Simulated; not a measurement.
Input, command and steps of a relaxation.

```yaml
crystal:
  lattice:
    - [3.5746522044, 0.0, 0.0]
    - [-1.7873261022, 3.2154202741, 0.0]
    - [0.0, 0.0, 6.8085910829]
  atoms:
    - { symbol: Zr, position: [0.0, 0.0, 0.0] }
    - { symbol: S, position: [0.6683768953, 0.3368859205, 0.7846461299] }
    - { symbol: S, position: [0.3316231047, 0.6631140795, 0.2153538701] }
basis:
  ecutwfc: 420
kpoints:
  mp_grid: { grid: [12, 12, 4] }
hamiltonian:
  xc: pbe
scf:
  occupations: { method: gaussian, width: 0.02 }
output:
  forces: true
  stress: true
  eigenvalues: true
relax:
  adjacent_minimum: "off"
  f_tol: 0.008
  max_steps: 40
  cell: { stress_tol: 0.015, fix: [a, angles] }
```

```bash
dft run input.yaml --threads 1 --pin off --max-ram 2560MiB --backend cpu --events-out ev --progress --plain --runs-dir out
```

All numbers below come from DFT PBE, scalar-relativistic, plane waves, PAW.

Of 5 frames 4 are shown, positions in Å and forces in eV/Å; the SCF threshold varies from step to step. Steps run on the plane waves of an earlier cell, with a Pulay correction in the pressure. The basis is chosen afresh for the last frame, the zero of the energies, and at times for earlier ones too; energy and pressure step there, also at an unchanged geometry.

```xyz
3
Lattice="3.5747 0.0000 0.0000 -1.7873 3.2154 0.0000 0.0000 0.0000 6.8086" Properties=species:S:1:pos:R:3:forces:R:3 pbc="T T T" step=1 free_energy_over_end_meV_per_atom=0.14 pressure_GPa=1.17
Zr    0.0000    0.0000    0.0000    0.0000    0.0000    0.0000
S     1.7871    1.0832    5.3423    0.0017    0.0441   -0.0220
S     0.0002    2.1322    1.4663   -0.0017   -0.0441    0.0220
3
Lattice="3.5747 0.0025 0.0000 -1.7851 3.2060 0.0000 0.0000 0.0000 6.8083" Properties=species:S:1:pos:R:3:forces:R:3 pbc="T T T" step=2 free_energy_over_end_meV_per_atom=0.03 pressure_GPa=1.05
Zr    0.0000    0.0000    0.0000    0.0000    0.0000    0.0000
S     1.7870    1.0881    5.3356    0.0025   -0.0074    0.0300
S     0.0026    2.1205    1.4727   -0.0025    0.0074   -0.0300
3
Lattice="3.5747 0.0022 0.0000 -1.7854 3.2074 0.0000 0.0000 0.0000 6.7972" Properties=species:S:1:pos:R:3:forces:R:3 pbc="T T T" step=3 free_energy_over_end_meV_per_atom=0.00 pressure_GPa=1.20
Zr    0.0000    0.0000    0.0000    0.0000    0.0000    0.0000
S     1.7873    1.0874    5.3280    0.0000    0.0008   -0.0074
S     0.0019    2.1221    1.4692    0.0000   -0.0008    0.0074
3
Lattice="3.5747 0.0016 0.0000 -1.7859 3.2093 0.0000 0.0000 0.0000 6.7985" Properties=species:S:1:pos:R:3:forces:R:3 pbc="T T T" step=5 free_energy_over_end_meV_per_atom=0.00 pressure_GPa=1.15
Zr    0.0000    0.0000    0.0000    0.0000    0.0000    0.0000
S     1.7874    1.0879    5.3291   -0.0002    0.0003    0.0001
S     0.0014    2.1230    1.4694    0.0002   -0.0003   -0.0001
```

It took 120 s on 1 thread of Intel(R) Xeon(R) Platinum 8259CL CPU @ 2.50GHz (Skylake/Cascade Lake), with other jobs on the host, peak memory 0.67 GiB.

The cell holds layers, and where no dispersion correction was added their binding is poorly described.